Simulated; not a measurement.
This script for the program, Python API starts 5 runs on MnPd, space group P4/mmm. What input does the engine get in each?

`mnpd.py`
```python
"""Fixed-spin-moment curve of MnPd."""

import dft as az

FUNCTIONAL = "pbesol"
SMEARING_WIDTH = 0.1
MESH = (12, 12, 9)

cell = (
    az.Lattice.of((2.877, 0.0, 0.0), (0.0, 2.877, 0.0), (0.0, 0.0, 3.585))
    .atom("Mn", (0.0, 0.0, 0.0))
    .atom("Pd", (0.5, 0.5, 0.5))
)

calculation = (
    cell.calculation()
    .functional(FUNCTIONAL)
    .occupations(az.OccupationsMethod.FERMI_DIRAC, width=SMEARING_WIDTH)
    .kpoints(mesh=MESH)
    .pseudopotentials("paw")
)
# a hard lock holds the total moment, with one Fermi level a spin
rows = []
for total in [0.0, 1.2, 2.4, 3.6, 4.8]:
    report = calculation.spin("collinear", total=total, lock="hard").run(threads=1).report
    up, down = report["spin_fermi_energies_ev"]
    rows.append((total, report["free_energy_ev"], up - down, report["absolute_magnetization_mub"]))
reference = rows[0][1]
rows = [(m, 1000 * (e - reference), split, size) for m, e, split, size in rows]
print("     total muB    F - F(0) meV  EF up - down eV    absolute muB")
for row in rows:
    print(f"{str(row[0]):>14s}  {row[1]:14.2f}  {row[2]:15.4f}  {row[3]:14.3f}")
best = min(rows, key=lambda row: row[1])
print(f"lowest at {best[0]} muB per cell, {best[1]:.1f} meV against the first point")
```

Run 1:
```yaml
crystal:
  lattice:
    - [2.877, 0.0, 0.0]
    - [0.0, 2.877, 0.0]
    - [0.0, 0.0, 3.585]
  atoms:
    - { symbol: Mn, position: [0.0, 0.0, 0.0] }
    - { symbol: Pd, position: [0.5, 0.5, 0.5] }
kpoints:
  mp_grid:
    grid: [12, 12, 9]
hamiltonian:
  xc: pbesol
  pseudopotentials:
    kind: paw
magnetization:
  spin_polarized: true
  initial_magnetization: 0.0
  spin_locking:
    lock_magnetization: hard
scf:
  occupations:
    method: fermi_dirac
    width: 0.1
```

Run 2, against run 1:
```diff
-  initial_magnetization: 0.0
+  initial_magnetization: 1.2
```

Run 3, against run 1:
```diff
-  initial_magnetization: 0.0
+  initial_magnetization: 2.4
```

Run 4, against run 1:
```diff
-  initial_magnetization: 0.0
+  initial_magnetization: 3.6
```

Run 5, against run 1:
```diff
-  initial_magnetization: 0.0
+  initial_magnetization: 4.8
```

```console
$ python mnpd.py
DeckWarning: basis.ecutwfc = 420 eV, auto-derived from the records' recommended cutoffs: set by Mn (normal level)
RunWarning: this spin-polarised run has no starting moment large enough to seed its density, and nothing else in its deck makes the two spin channels differ, so an SCF from that start keeps the magnetisation at zero until it first converges, unless a state found ahead of a linear-response series gives it moments [...]
     total muB    F - F(0) meV  EF up - down eV    absolute muB
           0.0            0.00          -0.0000           0.343
           1.2         -211.25          -0.5260           1.465
           2.4         -565.93          -0.6679           2.606
           3.6        -1009.33          -0.7156           3.770
           4.8        -1070.21           1.0351           4.810
lowest at 4.8 muB per cell, -1070.2 meV against the first point
```
(Warnings from the package without file and line, shortened.)

Reading the output:
- The starting cell is as deposited in a crystallographic database; the results hold for this polymorph, which needn't be the stable one.
- Only points where the Fermi levels of the two spins meet (minima, maxima and zero moment) are free solutions; a shallow minimum can lie between the points.
- Hardware and time: 3.5 min on 1 thread of Arm Neoverse V2, on a shared host, peak memory 1 GiB.
